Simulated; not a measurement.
The system is SnO.

```
Sn O
1.0
     3.81370    0.00000    0.00000
     0.00000    3.81370    0.00000
     0.00000    0.00000    4.88691
Sn O
2 2
Direct
  0.50000 0.00000 0.76463
  0.00000 0.50000 0.23537
  0.00000 0.00000 0.00000
  0.50000 0.50000 0.00000
```

The cell is a database's computed one.

| Property | Result |
| --- | --- |
| Program | unnamed code |
| Task | relaxation of cell and atoms |
| Functional | rPW86-PBE |
| Potentials or basis | built-in PAW |
| Cutoff | 420 eV (not typed: the program's choice for these potentials) |
| k mesh | 7 × 7 × 6 |
| Occupations | fermi-dirac, width 0.05 eV |
| Spin | no spin polarisation |

At the start: volume 17.77 Å³/atom.

Q: How do energy, volume and symmetry change on relaxing?

A: It ends after 15 steps and the volume is 20.73 Å³/atom (+16.7 %); space group P4/nmm (No. 129, to 0.05 Å).

The path:
| step | energy change (eV) | largest force (eV/Å) | volume (Å³) |
| --- | --- | --- | --- |
| 1 | 0.0000 | 0.6571 | 71.08 |
| 2 | -0.1120 | 0.2972 | 79.69 |
| 3 | -0.1209 | 0.0639 | 78.98 |
| 4 | -0.1210 | 0.0031 | 79.12 |
| 5 | -0.1209 | 0.0018 | 79.18 |
| 6 | -0.1595 | 0.0061 | 79.18 |
| 7 | -0.1608 | 0.0066 | 81.00 |
| 8 | -0.1589 | 0.0013 | 81.92 |
| 9 | -0.1679 | 0.0015 | 81.92 |
| 10 | -0.1670 | 0.0028 | 82.54 |
| 11 | -0.1666 | 0.0104 | 82.70 |
| 12 | -0.1663 | 0.0058 | 82.80 |
| 13 | -0.1687 | 0.0050 | 82.80 |
| 14 | -0.1684 | 0.0004 | 82.93 |
| 15 | -0.1687 | 0.0005 | 82.93 |

Final structure:
```
Sn O
1.0
     3.92411    0.00000    0.00000
     0.00000    3.92411    0.00000
     0.00000    0.00000    5.38535
Sn O
2 2
Direct
  0.50000 0.00000 0.78324
  0.00000 0.50000 0.21676
  0.00000 0.00000 0.00000
  0.50000 0.50000 0.00000
```

Caveat: the volume moved by over 15 %; the plane-wave basis is chosen anew once the cell has moved, so the energies of steps on either side of that aren't comparable; the pressure holds a Pulay correction of +0.4 GPa for the finite cutoff; the PAW data sets come from PBE, with cores solved anew for the run's functional, which leaves a small shift of forces and pressure.

Run time: the rPW86-PBE cell relaxation behind this (4 atoms in its input) needed 62 s of wall time on 2 threads of Intel Xeon at 2.5 GHz (Skylake/Cascade Lake), with a peak memory of 0.42 GiB. Launch command: `dft run input.yaml --threads 2 --pin off --max-ram 5120MiB --backend cpu --events-out ev --progress --plain --runs-dir out`. The host was shared, so the time is rough. The program was a development build.
